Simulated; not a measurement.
# WTeSe (TeWSe-type): one cell, many starting occupations (series 2)

Task: map the metastable states of WTeSe (TeWSe-type) by varying the start. Cell and atoms stay fixed.

Computed with an electronic-structure code (DFT LDA+U (U = 3 eV, J = 0.5 eV on W d), plane waves, PAW, no spin–orbit coupling unless a run says so, unless a step's input says otherwise).

### Step 1. The structure to begin with

The structure is trigonal, space group P3m1 (No. 156). Conventional cell: a = 3.437 Å, b = 3.437 Å, c = 24.474 Å, α = 90.00°, β = 90.00°, γ = 120.00°. Se (site symmetry 3m) is surrounded by 3 W at 2.58 Å. Around Te (site symmetry 3m) lie 3 W at 2.72 Å. W (site symmetry 3m) has 6 Se at 2.58 Å as nearest neighbours. W (site symmetry 3m) is surrounded by 6 Te at 2.72 Å.

Coordinates:

```
CELL_PARAMETERS angstrom
3.43710 0.00000 0.00000
-1.71855 2.97662 0.00000
0.00000 0.00000 24.47413
ATOMIC_POSITIONS crystal
Se 0.66667 0.33333 0.08328
Se 0.66667 0.33333 0.21765
Te 0.33333 0.66667 0.52770
Te 0.33333 0.66667 0.37512
W 0.33333 0.66667 0.15043
W 0.66667 0.33333 0.45142
```

Magnetic order typed: opposed in the cell.

The runs: random orbitals: single harmonics, second filling; random orbitals: fully mixed, first filling; random orbitals: single harmonics, first filling; random orbitals: fully mixed, one electron fewer; random orbitals: drawn by pairs, first filling.

An earlier series on this cell reached its lowest free state from «random orbitals: fully mixed, first filling», perhaps among other starts (it ended without moments).

### Step 2. Random orbitals: single harmonics, second filling

input.yaml

```yaml
crystal:
  lattice:
    - [3.43710464, 0.0, 0.0]
    - [-1.71855232, 2.97661993, 0.0]
    - [0.0, 0.0, 24.47412973]
  atoms:
    - { symbol: Se, position: [0.6666666667, 0.3333333333, 0.083281] }
    - { symbol: Se, position: [0.6666666667, 0.3333333333, 0.217649] }
    - { symbol: Te, position: [0.3333333333, 0.6666666667, 0.527705] }
    - { symbol: Te, position: [0.3333333333, 0.6666666667, 0.375117] }
    - { symbol: W, position: [0.3333333333, 0.6666666667, 0.150433], spin: 0.3 }
    - { symbol: W, position: [0.6666666667, 0.3333333333, 0.451419], spin: -0.3 }
basis:
  ecutwfc: 420
  ecutrho_ratio: 4
kpoints:
  mp_grid: { grid: [6, 6, 1] }
hamiltonian:
  xc: lda
  hubbard:
    sites:
      - { site: 4, l: d, u: 3.0, j: 0.5, starting_ns: [{ spin: up, occupation_matrix: s4up }, { spin: down, occupation_matrix: s4down }] }
      - { site: 5, l: d, u: 3.0, j: 0.5, starting_ns: [{ spin: up, occupation_matrix: s5up }, { spin: down, occupation_matrix: s5down }] }
    occupation_matrices:
      s4up:
        matrix:
          - [0.97, 0.0, 0.0, 0.0, 0.0]
          - [0.0, 0.02, 0.0, 0.0, 0.0]
          - [0.0, 0.0, 0.02, 0.0, 0.0]
          - [0.0, 0.0, 0.0, 0.02, 0.0]
          - [0.0, 0.0, 0.0, 0.0, 0.02]
      s4down:
        matrix:
          - [0.02, 0.0, 0.0, 0.0, 0.0]
          - [0.0, 0.02, 0.0, 0.0, 0.0]
          - [0.0, 0.0, 0.02, 0.0, 0.0]
          - [0.0, 0.0, 0.0, 0.02, 0.0]
          - [0.0, 0.0, 0.0, 0.0, 0.97]
      s5up:
        matrix:
          - [0.97, 0.0, 0.0, 0.0, 0.0]
          - [0.0, 0.02, 0.0, 0.0, 0.0]
          - [0.0, 0.0, 0.02, 0.0, 0.0]
          - [0.0, 0.0, 0.0, 0.02, 0.0]
          - [0.0, 0.0, 0.0, 0.0, 0.02]
      s5down:
        matrix:
          - [0.02, 0.0, 0.0, 0.0, 0.0]
          - [0.0, 0.02, 0.0, 0.0, 0.0]
          - [0.0, 0.0, 0.02, 0.0, 0.0]
          - [0.0, 0.0, 0.0, 0.97, 0.0]
          - [0.0, 0.0, 0.0, 0.0, 0.02]
    ns_hold: until_converged
scf:
  occupations: { method: gaussian, width: 0.05 }
  lower_state_search: "off"
  max_iter: 150
output:
  forces: true
  stress: true
  eigenvalues: true
  populations: true
  hubbard: { sites: [{ site: 4, l: d }, { site: 5, l: d }] }
magnetization:
  spin_polarized: true
```

The typed matrices put 0.97 on the chosen orbitals and 0.02 on the others, and are held until the SCF converges, then released.

Run with:

```console
$ dft run input.yaml --threads 4 --pin off --max-ram 6144MiB --backend cpu --events-out ev --progress --plain --runs-dir out
```

Output, shortened:

```text
Warning: crystal.symmetry: narrowed to the stabiliser of the occupation matrices — unitary ops 6 → 2; lowered by the specified shells (site 4, l: d), (site 5, l: d); largest admitted image defect 1.3e-15, smallest excluded 7.1e-1 — at a splitting's scale: the group the occupation [...]
Warning: RAYON_NUM_THREADS=4 ignored (pool sized by the plan → 4); use --threads N
Se: projections on atomic orbitals take those of the free atom [Ar] 3d10 4s2 4p4, of charge +0.00 (hamiltonian.pseudopotentials.projection_atoms); the dataset's partial waves leave at most 2.3e-6 of an orbital's norm unspanned inside its sphere
Te: projections on atomic orbitals take those of the free atom [Kr] 4d10 5s2 5p4, of charge +0.00 (hamiltonian.pseudopotentials.projection_atoms); the dataset's partial waves leave at most 7.8e-6 of an orbital's norm unspanned inside its sphere
W: projections on atomic orbitals take those of the free atom [Kr 4d10 4f14] 5s2 5p6 5d4 6s2, of charge +0.00 (hamiltonian.pseudopotentials.projection_atoms); the dataset's partial waves leave at most 6.5e-5 of an orbital's norm unspanned inside its sphere
[...]
Pseudopotentials: kind: paw
Pseudopotential: Se, paw, valence charge 16, recommended cutoff 420 eV (normal), Se.paw
Pseudopotential: Te, paw, valence charge 16, recommended cutoff 420 eV (normal), Te.paw
Pseudopotential: W, paw, valence charge 14, recommended cutoff 420 eV (normal), W.paw
Functional definition: SPW92
[...]
Crystal: 6 atoms, lattice volume = 250.394 Å³
Basis set: ecut = 420 eV, 4869 PW (Γ)
Bands: 56, of which v1, the nominal top of the filled ones, is band 46 counted from 1 (45 counted from 0)
Symmetry: 2 space group operations
k-points: 13 of 36 (time reversal used)
[...]
Starting moments: Σ|m| = 0.6 μB on 2 of 6 sites
[...]
WARN: the starting moments were not kept: the SCF closed with an absolute magnetisation of 6.3e-6 μB, where they sum to 0.6 μB in size (2 sites). That is at most 0.1 of that sum. Measured as dr2_m measures the in/out step, that magnetisation stands 4.4e-12 eV from none, at or under the [...]
WARN: hamiltonian.hubbard: on 4 of 4 specified blocks the occupation matrix of this SCF's result fails the test of the specified filling. At site 4 ↑ (sites count from 0 in the list of atoms of the cell that this SCF solves) the least filled combination of the orbitals specified full has [...]
  atom   4  Te     0.00000000    -0.00000014     0.66741757
  atom   5  W      0.00000000    -0.00000007     0.00838967
  atom   6  W     -0.00000000    -0.00000018     0.00058520
[...]
--- Stress (GPa, compression-positive) ---
       -3.733568       0.000000      -0.000000
        0.000000      -3.733567       0.000001
       -0.000000       0.000001      -3.707442
  P = ⅓ Tr σ = -3.7249 GPa (-37.249 kbar)
--- Band table (eV; the first three rows and the last of 26) ---
[...]
Occupation matrices written to <dir>
--- Löwdin populations: 6 sites ---
  site symbol       q [e]    m [muB]
     0     Se     16.1179     0.0000
     1     Se     16.1229     0.0000
     2     Te     15.9200     0.0000
     3     Te     15.9177     0.0000
     4      W     13.5671    -0.0000
     5      W     13.9259    -0.0000
  spilling = 0.004658 (of n_electrons = 92.000000)
--- Occupation matrices: 2 shells (run DFT+U table (all-electron-ortho-atomic); ε = 3.23e-4) ---
  W4 d_5D: site group C3v (3m)
  W4 d_5D up     Tr n = 2.4859  λ = 0.454 0.454 0.505 0.505 0.567  [2× xz 0.50 E(1.00) | 2× x2-y2 0.50 E(1.00) | z2 1.00 A1(1.00)]
  W4 d_5D dn     Tr n = 2.4859  λ = 0.454 0.454 0.505 0.505 0.567  [2× xz 0.50 E(1.00) | 2× x2-y2 0.50 E(1.00) | z2 1.00 A1(1.00)]
  specified occupation → W4 d_5D up: matrix, ‖Δ‖_F = 1.0053, Tr Δ = -1.4359, displaced = 1.1211, d_λ = 1.0053; orbital distance = 0.0000
  specified occupation → W4 d_5D dn: matrix, ‖Δ‖_F = 1.0621, Tr Δ = -1.4359, displaced = 1.1828, d_λ = 1.0053; orbital distance = 1.4142
  W5 d_5D: site group C3v (3m)
  W5 d_5D up     Tr n = 2.6316  λ = 0.508 0.508 0.535 0.535 0.546  [2× xz 0.50 E(1.00) | 2× x2-y2 0.50 E(1.00) | z2 1.00 A1(1.00)]
  W5 d_5D dn     Tr n = 2.6316  λ = 0.508 0.508 0.535 0.535 0.546  [2× xz 0.50 E(1.00) | 2× x2-y2 0.50 E(1.00) | z2 1.00 A1(1.00)]
  specified occupation → W5 d_5D up: matrix, ‖Δ‖_F = 1.0891, Tr Δ = -1.5816, displaced = 1.2148, d_λ = 1.0891; orbital distance = 0.0001
  specified occupation → W5 d_5D dn: matrix, ‖Δ‖_F = 1.0990, Tr Δ = -1.5816, displaced = 1.2263, d_λ = 1.0891; orbital distance = 1.4142
  Tr n, λ and their labels are of the run-group-symmetrised matrices; stabiliser: 12 of 12 elements of G0×{1,Θ} (closed), max defect 4.6e-6 at τ = 6.8e-5
```

It took 62 s on 4 threads of Arm Neoverse V1, shared host; peak memory 0.83 GiB.

It ends with a gap on the mesh of 0.43 eV, pressure -3.7 GPa, no moment over 0.05 μB in any sphere, largest force component 0.77 eV/Å, 2 symmetry operations imposed. The program reports that the typed filling wasn't kept.

The shells' filling, with natural orbitals sorted by occupation:

| shell | channel | electrons | over 0.8 | 0.2 to 0.8 | under 0.2 |
| --- | --- | --- | --- | --- | --- |
| W 5d (atom 5) | up | 2.49 | 0 | 5 | 0 |
| W 5d (atom 5) | down | 2.49 | 0 | 5 | 0 |
| W 5d (atom 6) | up | 2.63 | 0 | 5 | 0 |
| W 5d (atom 6) | down | 2.63 | 0 | 5 | 0 |

### Step 3. Random orbitals: fully mixed, first filling

Edit input.yaml of step 2 so:

```diff
@@ -10,4 +10,4 @@
     - { symbol: Te, position: [0.3333333333, 0.6666666667, 0.375117] }
-    - { symbol: W, position: [0.3333333333, 0.6666666667, 0.150433], spin: 0.3 }
-    - { symbol: W, position: [0.6666666667, 0.3333333333, 0.451419], spin: -0.3 }
+    - { symbol: W, position: [0.3333333333, 0.6666666667, 0.150433], spin: 2.0 }
+    - { symbol: W, position: [0.6666666667, 0.3333333333, 0.451419], spin: -2.0 }
 basis:
@@ -26,7 +26,7 @@
         matrix:
-          - [0.97, 0.0, 0.0, 0.0, 0.0]
-          - [0.0, 0.02, 0.0, 0.0, 0.0]
-          - [0.0, 0.0, 0.02, 0.0, 0.0]
-          - [0.0, 0.0, 0.0, 0.02, 0.0]
-          - [0.0, 0.0, 0.0, 0.0, 0.02]
+          - [0.56503, -0.27449, 0.35464, 0.11605, 0.07834]
+          - [-0.27449, 0.1635, -0.14941, -0.1156, -0.06855]
+          - [0.35464, -0.14941, 0.41296, -0.24199, -0.11066]
+          - [0.11605, -0.1156, -0.24199, 0.66618, 0.33306]
+          - [0.07834, -0.06855, -0.11066, 0.33306, 0.19233]
       s4down:
@@ -37,6 +37,6 @@
           - [0.0, 0.0, 0.0, 0.02, 0.0]
-          - [0.0, 0.0, 0.0, 0.0, 0.97]
+          - [0.0, 0.0, 0.0, 0.0, 0.02]
       s5up:
         matrix:
-          - [0.97, 0.0, 0.0, 0.0, 0.0]
+          - [0.02, 0.0, 0.0, 0.0, 0.0]
           - [0.0, 0.02, 0.0, 0.0, 0.0]
@@ -47,8 +47,8 @@
         matrix:
-          - [0.02, 0.0, 0.0, 0.0, 0.0]
-          - [0.0, 0.02, 0.0, 0.0, 0.0]
-          - [0.0, 0.0, 0.02, 0.0, 0.0]
-          - [0.0, 0.0, 0.0, 0.97, 0.0]
-          - [0.0, 0.0, 0.0, 0.0, 0.02]
-    ns_hold: until_converged
+          - [0.35011, -0.15847, -0.35699, 0.10438, -0.20294]
+          - [-0.15847, 0.10489, 0.12454, -0.04528, 0.1754]
+          - [-0.35699, 0.12454, 0.65483, -0.13851, -0.19478]
+          - [0.10438, -0.04528, -0.13851, 0.05564, -0.02148]
+          - [-0.20294, 0.1754, -0.19478, -0.02148, 0.83452]
+    ns_hold: { iters: 12 }
 scf:
```

The typed matrices are held for 12 cycles.

Run with:

```console
$ dft run input.yaml --threads 4 --pin off --max-ram 6144MiB --backend cpu --events-out ev --progress --plain --runs-dir out
```

Output, shortened:

```text
Warning: crystal.symmetry: narrowed to the stabiliser of the occupation matrices — unitary ops 6 → 1; lowered by the specified shells (site 4, l: d), (site 5, l: d); largest admitted image defect 4.4e-16, smallest excluded 6.7e-1 — at a splitting's scale: the group the occupation [...]
Warning: RAYON_NUM_THREADS=4 ignored (pool sized by the plan → 4); use --threads N
Se: projections on atomic orbitals take those of the free atom [Ar] 3d10 4s2 4p4, of charge +0.00 (hamiltonian.pseudopotentials.projection_atoms); the dataset's partial waves leave at most 2.3e-6 of an orbital's norm unspanned inside its sphere
Te: projections on atomic orbitals take those of the free atom [Kr] 4d10 5s2 5p4, of charge +0.00 (hamiltonian.pseudopotentials.projection_atoms); the dataset's partial waves leave at most 7.8e-6 of an orbital's norm unspanned inside its sphere
W: projections on atomic orbitals take those of the free atom [Kr 4d10 4f14] 5s2 5p6 5d4 6s2, of charge +0.00 (hamiltonian.pseudopotentials.projection_atoms); the dataset's partial waves leave at most 6.5e-5 of an orbital's norm unspanned inside its sphere
[...]
[... 2 set-up lines as earlier in the session ...]
[...]
WARN: the starting moments were not kept: the SCF closed with an absolute magnetisation of 2.1e-5 μB, where they sum to 4 μB in size (2 sites). That is at most 0.1 of that sum. Measured as dr2_m measures the in/out step, that magnetisation stands 5.2e-11 eV from none, at or under the [...]
WARN: hamiltonian.hubbard: on 4 of 4 specified blocks the occupation matrix of this SCF's result fails the test of the specified filling. At site 4 ↑ (sites count from 0 in the list of atoms of the cell that this SCF solves) the least filled combination of the orbitals specified full has [...]
     1     Se     16.1229    -0.0000
     2     Te     15.9200     0.0000
     3     Te     15.9177     0.0000
     4      W     13.5671     0.0000
     5      W     13.9259    -0.0000
  spilling = 0.004658 (of n_electrons = 92.000000)
--- Occupation matrices: 2 shells (run DFT+U table (all-electron-ortho-atomic); ε = 1.00e-3) ---
  W4 d_5D: site group C3v (3m)
  W4 d_5D up     Tr n = 2.4859  λ = 0.454 0.454 0.505 0.505 0.567  [2× xz 0.50 E(1.00) | 2× x2-y2 0.50 E(1.00) | z2 1.00 A1(1.00)]
  W4 d_5D dn     Tr n = 2.4859  λ = 0.454 0.454 0.505 0.505 0.567  [2× xz 0.50 E(1.00) | 2× x2-y2 0.50 E(1.00) | z2 1.00 A1(1.00)]
  specified occupation → W4 d_5D up: matrix, ‖Δ‖_F = 1.0469, Tr Δ = -0.4859, displaced = 1.1694, d_λ = 0.9957; orbital distance = 1.2218
  specified occupation → W4 d_5D dn: matrix, ‖Δ‖_F = 1.0710, Tr Δ = -2.3859, displaced = 1.1929, d_λ = 1.0710; orbital distance = 0.0000
  W5 d_5D: site group C3v (3m)
  W5 d_5D up     Tr n = 2.6316  λ = 0.508 0.508 0.535 0.535 0.546  [2× xz 0.50 E(1.00) | 2× xy 0.50 E(1.00) | z2 1.00 A1(1.00)]
  W5 d_5D dn     Tr n = 2.6316  λ = 0.508 0.508 0.535 0.535 0.546  [2× yz 0.50 E(1.00) | 2× x2-y2 0.50 E(1.00) | z2 1.00 A1(1.00)]
  specified occupation → W5 d_5D up: matrix, ‖Δ‖_F = 1.1327, Tr Δ = -2.5316, displaced = 1.2658, d_λ = 1.1327; orbital distance = 0.0000
  specified occupation → W5 d_5D dn: matrix, ‖Δ‖_F = 1.0784, Tr Δ = -0.6316, displaced = 1.2030, d_λ = 1.0541; orbital distance = 1.3819
  Tr n, λ and their labels are of the run-group-symmetrised matrices; stabiliser: 12 of 12 elements of G0×{1,Θ} (closed), max defect 1.6e-5 at τ = 2.1e-4
```

Wall time 65 s (4 threads of Arm Neoverse V1, shared host); peak memory 0.96 GiB.

It ends with a gap on the mesh of 0.43 eV, pressure -3.7 GPa, no moment over 0.05 μB in any sphere, largest force component 0.77 eV/Å, 1 symmetry operation imposed. The program reports that the typed filling wasn't kept.

The shells' filling, with natural orbitals sorted by occupation:

| shell | channel | electrons | over 0.8 | 0.2 to 0.8 | under 0.2 |
| --- | --- | --- | --- | --- | --- |
| W 5d (atom 5) | up | 2.49 | 0 | 5 | 0 |
| W 5d (atom 5) | down | 2.49 | 0 | 5 | 0 |
| W 5d (atom 6) | up | 2.63 | 0 | 5 | 0 |
| W 5d (atom 6) | down | 2.63 | 0 | 5 | 0 |

### Step 4. Random orbitals: single harmonics, first filling

Edit input.yaml of step 3 so:

```diff
@@ -26,7 +26,7 @@
         matrix:
-          - [0.56503, -0.27449, 0.35464, 0.11605, 0.07834]
-          - [-0.27449, 0.1635, -0.14941, -0.1156, -0.06855]
-          - [0.35464, -0.14941, 0.41296, -0.24199, -0.11066]
-          - [0.11605, -0.1156, -0.24199, 0.66618, 0.33306]
-          - [0.07834, -0.06855, -0.11066, 0.33306, 0.19233]
+          - [0.97, 0.0, 0.0, 0.0, 0.0]
+          - [0.0, 0.02, 0.0, 0.0, 0.0]
+          - [0.0, 0.0, 0.02, 0.0, 0.0]
+          - [0.0, 0.0, 0.0, 0.02, 0.0]
+          - [0.0, 0.0, 0.0, 0.0, 0.97]
       s4down:
@@ -47,8 +47,8 @@
         matrix:
-          - [0.35011, -0.15847, -0.35699, 0.10438, -0.20294]
-          - [-0.15847, 0.10489, 0.12454, -0.04528, 0.1754]
-          - [-0.35699, 0.12454, 0.65483, -0.13851, -0.19478]
-          - [0.10438, -0.04528, -0.13851, 0.05564, -0.02148]
-          - [-0.20294, 0.1754, -0.19478, -0.02148, 0.83452]
-    ns_hold: { iters: 12 }
+          - [0.97, 0.0, 0.0, 0.0, 0.0]
+          - [0.0, 0.02, 0.0, 0.0, 0.0]
+          - [0.0, 0.0, 0.02, 0.0, 0.0]
+          - [0.0, 0.0, 0.0, 0.02, 0.0]
+          - [0.0, 0.0, 0.0, 0.0, 0.97]
+    ns_hold: until_converged
 scf:
```

The typed matrices put 0.97 on the chosen orbitals and 0.02 on the others, and are held until the SCF converges, then released.

Run with:

```console
$ dft run input.yaml --threads 4 --pin off --max-ram 6144MiB --backend cpu --events-out ev --progress --plain --runs-dir out
```

Output, shortened:

```text
Warning: crystal.symmetry: narrowed to the stabiliser of the occupation matrices — unitary ops 6 → 2; lowered by the specified shells (site 4, l: d), (site 5, l: d); largest admitted image defect 1.3e-15, smallest excluded 7.1e-1 — at a splitting's scale: the group the occupation [...]
Warning: RAYON_NUM_THREADS=4 ignored (pool sized by the plan → 4); use --threads N
Se: projections on atomic orbitals take those of the free atom [Ar] 3d10 4s2 4p4, of charge +0.00 (hamiltonian.pseudopotentials.projection_atoms); the dataset's partial waves leave at most 2.3e-6 of an orbital's norm unspanned inside its sphere
Te: projections on atomic orbitals take those of the free atom [Kr] 4d10 5s2 5p4, of charge +0.00 (hamiltonian.pseudopotentials.projection_atoms); the dataset's partial waves leave at most 7.8e-6 of an orbital's norm unspanned inside its sphere
W: projections on atomic orbitals take those of the free atom [Kr 4d10 4f14] 5s2 5p6 5d4 6s2, of charge +0.00 (hamiltonian.pseudopotentials.projection_atoms); the dataset's partial waves leave at most 6.5e-5 of an orbital's norm unspanned inside its sphere
[...]
[... 2 set-up lines as earlier in the session ...]
[...]
WARN: the starting moments were not kept: the SCF closed with an absolute magnetisation of 1.2e-6 μB, where they sum to 4 μB in size (2 sites). That is at most 0.1 of that sum. Measured as dr2_m measures the in/out step, that magnetisation stands 2.2e-13 eV from none, at or under the [...]
WARN: hamiltonian.hubbard: on 4 of 4 specified blocks the occupation matrix of this SCF's result fails the test of the specified filling. At site 4 ↑ (sites count from 0 in the list of atoms of the cell that this SCF solves) the least filled combination of the orbitals specified full has [...]
     1     Se     16.1229     0.0000
     2     Te     15.9200    -0.0000
     3     Te     15.9177    -0.0000
     4      W     13.5671    -0.0000
     5      W     13.9258     0.0000
  spilling = 0.004658 (of n_electrons = 92.000000)
--- Occupation matrices: 2 shells (run DFT+U table (all-electron-ortho-atomic); ε = 5.76e-5) ---
  W4 d_5D: site group C3v (3m)
  W4 d_5D up     Tr n = 2.4859  λ = 0.454 0.454 0.505 0.505 0.567  [2× xz 0.50 E(1.00) | 2× x2-y2 0.50 E(1.00) | z2 1.00 A1(1.00)]
  W4 d_5D dn     Tr n = 2.4859  λ = 0.454 0.454 0.505 0.505 0.567  [2× xz 0.50 E(1.00) | 2× x2-y2 0.50 E(1.00) | z2 1.00 A1(1.00)]
  specified occupation → W4 d_5D up: matrix, ‖Δ‖_F = 0.9957, Tr Δ = -0.4859, displaced = 1.1110, d_λ = 0.9957; orbital distance = 0.7071
  specified occupation → W4 d_5D dn: matrix, ‖Δ‖_F = 1.0710, Tr Δ = -2.3859, displaced = 1.1929, d_λ = 1.0710; orbital distance = 0.0000
  W5 d_5D: site group C3v (3m)
  W5 d_5D up     Tr n = 2.6316  λ = 0.508 0.508 0.535 0.535 0.546  [2× xz 0.50 E(1.00) | 2× x2-y2 0.50 E(1.00) | z2 1.00 A1(1.00)]
  W5 d_5D dn     Tr n = 2.6316  λ = 0.508 0.508 0.535 0.535 0.546  [2× xz 0.50 E(1.00) | 2× x2-y2 0.50 E(1.00) | z2 1.00 A1(1.00)]
  specified occupation → W5 d_5D up: matrix, ‖Δ‖_F = 1.1327, Tr Δ = -2.5316, displaced = 1.2658, d_λ = 1.1327; orbital distance = 0.0000
  specified occupation → W5 d_5D dn: matrix, ‖Δ‖_F = 1.0541, Tr Δ = -0.6316, displaced = 1.1753, d_λ = 1.0541; orbital distance = 0.7071
  Tr n, λ and their labels are of the run-group-symmetrised matrices; stabiliser: 12 of 12 elements of G0×{1,Θ} (closed), max defect 1.1e-6 at τ = 1.2e-5
```

It took 1.7 min on 4 threads of Arm Neoverse V1, shared host; peak memory 0.82 GiB.

End state: a gap on the mesh of 0.43 eV, pressure -3.7 GPa, no moment over 0.05 μB in any sphere, largest force component 0.77 eV/Å, 2 symmetry operations imposed. The program reports that the typed filling wasn't kept.

How the shells are filled (orbitals counted by the eigenvalues of the occupation matrices):

| shell | channel | electrons | over 0.8 | 0.2 to 0.8 | under 0.2 |
| --- | --- | --- | --- | --- | --- |
| W 5d (atom 5) | up | 2.49 | 0 | 5 | 0 |
| W 5d (atom 5) | down | 2.49 | 0 | 5 | 0 |
| W 5d (atom 6) | up | 2.63 | 0 | 5 | 0 |
| W 5d (atom 6) | down | 2.63 | 0 | 5 | 0 |

(Continued in part 2 of 2.)
